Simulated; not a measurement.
Straining AlAs

All numbers below come from DFT PBE, scalar-relativistic, plane waves, PAW. Settings: 420 eV cutoff, 12×12×4 k-mesh, Gaussian smearing of 0.02 eV, no spin polarisation.

Starting point, cell and atoms relaxed:

```yaml
crystal:
  lattice:
    - [4.04165, 0.00000, 0.00000]
    - [-2.02083, 3.50017, 0.00000]
    - [0.00000, 0.00000, 6.64117]
  atoms:
    - { symbol: Al, position: [0.33333, 0.66667, 0.00070] }
    - { symbol: Al, position: [0.66667, 0.33333, 0.50070] }
    - { symbol: As, position: [0.33333, 0.66667, 0.37530] }
    - { symbol: As, position: [0.66667, 0.33333, 0.87530] }
```

Deformation: biaxial strain in the a-b plane, with the length and tilt of c and the atoms relaxed, all within the symmetry that the strain leaves. Energies are extrapolated to zero smearing. Gaps are Kohn–Sham gaps over the whole zone.

```csv
strain (%),ΔE (meV/atom),a (Å),b (Å),c (Å),gap (eV)
-3.0,21.6,3.920,3.920,6.737,1.45
-2.0,9.4,3.961,3.961,6.704,1.54
-1.0,2.3,4.001,4.001,6.673,1.63
+0.0,0.0,4.042,4.042,6.641,1.70
+1.0,2.2,4.082,4.082,6.613,1.54
+2.0,8.7,4.122,4.122,6.586,1.31
+3.0,19.2,4.163,4.163,6.560,1.08
```

Question: What stiffness (1/V) d²E/dε² at zero strain does a cubic fit over all points give?

Answer: A cubic fit gives (1/V) d²E/dε² = 310 GPa at zero strain (twice the biaxial modulus).

Question: How does the free axis c answer a small strain?

Answer: Between the innermost points its strain is -0.45 times the applied one.

Question: How fast does the gap move with strain on either side?

Answer: 69 meV per percent on the compressed side and -157 meV per percent on the stretched side; it is indirect at -1.0 %, indirect at zero and direct at +1.0 %.

This wurtzite form isn't the usual stable structure of the compound.

Cost: 14 of the runs behind this (inputs of 4 atoms) took 8.6 to 48 s of wall time each (median 21 s), on one thread of Arm Neoverse V1 or Intel Xeon at 2.7 GHz. Of these: PBE single point, 8.6 s; PBE cell relaxation (6 runs), 32 to 48 s each. Launch command: `dft run input.yaml --threads 1 --pin off --max-ram 2560MiB --backend cpu --events-out ev --progress --plain --runs-dir out`. This isn't a like-for-like benchmark. The hosts were shared, and the program was a development build.
